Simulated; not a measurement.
# ⁹¹Zr NMR of the central transition in ZrO2

Cell: a computed structure from the Materials Project (it need not be an observed phase) whose atoms were relaxed with PBE, the cell held.

```cif
data_ZrO2
_symmetry_space_group_name_H-M 'P2_1/c'
_symmetry_Int_Tables_number 14
_cell_length_a 5.1540
_cell_length_b 5.2281
_cell_length_c 5.3297
_cell_angle_alpha 90.000
_cell_angle_beta 99.437
_cell_angle_gamma 90.000
loop_
_atom_site_label
_atom_site_type_symbol
_atom_site_symmetry_multiplicity
_atom_site_Wyckoff_symbol
_atom_site_fract_x
_atom_site_fract_y
_atom_site_fract_z
Zr Zr 4 e 0.7234 0.9573 0.7904
O5 O 4 e 0.0690 0.1661 0.8433
O7 O 4 e 0.5514 0.2575 0.0215
```

One atom of each set is listed.

The numbers come from a DFT calculation (PBE, plane waves and PAW, scalar-relativistic, 420 eV cutoff, Γ-centred 5×5×5 k-points, Fermi–Dirac smearing 0.02 eV).

⁹¹Zr has I = 5/2 and Q = -176.0 mb (Pyykkö 2018); at 11.7 T its Larmor frequency is ν₀ = 46.5 MHz. Only the quadrupole interaction is simulated: positions count from each site's isotropic chemical shift, and shift anisotropy, dipolar and J coupling are left out.

(1) What does the ⁹¹Zr spectrum (static powder) show for each site?

Results:

(1) 

```tsv
site	first shell	C_Q (MHz)	η	P_Q (MHz)	δ_QIS (ppm)	breadth (kHz)
Zr	7 O at 2.05–2.26 Å	-23.2	0.09	23.3	-1503	392
```

δ_QIS = −(ν_Q²/30ν₀²)[I(I+1) − 3/4](1 + η²/3) × 10⁶ ppm with ν_Q = 3|C_Q|/[2I(2I−1)]; it falls as 1/B₀² in ppm, and the breadth as 1/B₀ in kHz.

Without spin–orbit coupling (the program notes it for Zr) the gradients can shift by some per cent, and by up to a factor of two, as the program warns.

Run time: the run behind this (12 atoms in its input) took 56 s (wall time) on one thread of Arm Neoverse V1. Command: `dft run input.yaml --threads 1 --pin off --max-ram 3072MiB --backend cpu --events-out ev --progress --plain --runs-dir out`. The host was shared, and the program was a development build.
